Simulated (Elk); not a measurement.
The system is LiH.

```
Li H
1.0
     0.00000    2.03675    2.03675
     2.03675    0.00000    2.03675
     2.03675    2.03675    0.00000
Li H
1 1
Direct
  0.00000 0.00000 0.00000
  0.50000 0.50000 0.50000
```

Base run:

| Item | Value |
| --- | --- |
| Program | Elk 11.2.3 (patched build) |
| Functional | LDA |
| Potentials or basis | APW+lo |
| rgkmax | 8 |
| k mesh | 11 × 11 × 11 |
| Occupations | fermi-dirac, width 0.05 eV |
| Spin | no spin polarisation |

Its results: band gap on the k mesh 2.85 eV, direct.

Task: The run is repeated on the same cell with these changes: functional from LDA to TB-mBJ. What comes out?

Result: Band gap on the k mesh 5.22 eV, direct.

Caveats: the mesh misses the band edges, which the band path finds closer together; this is a model potential without an energy functional, so only levels have meaning (some runs).

Wall time of the runs with 2 atoms in the input: LDA band structure, 8.7 s; TB-mBJ band structure, 17 s. They ran on 2 threads of Arm Neoverse V2. Launch command: `OMP_NUM_THREADS=2 elk`. Each time covers all that its run computed. The hosts were shared, so the times are rough.
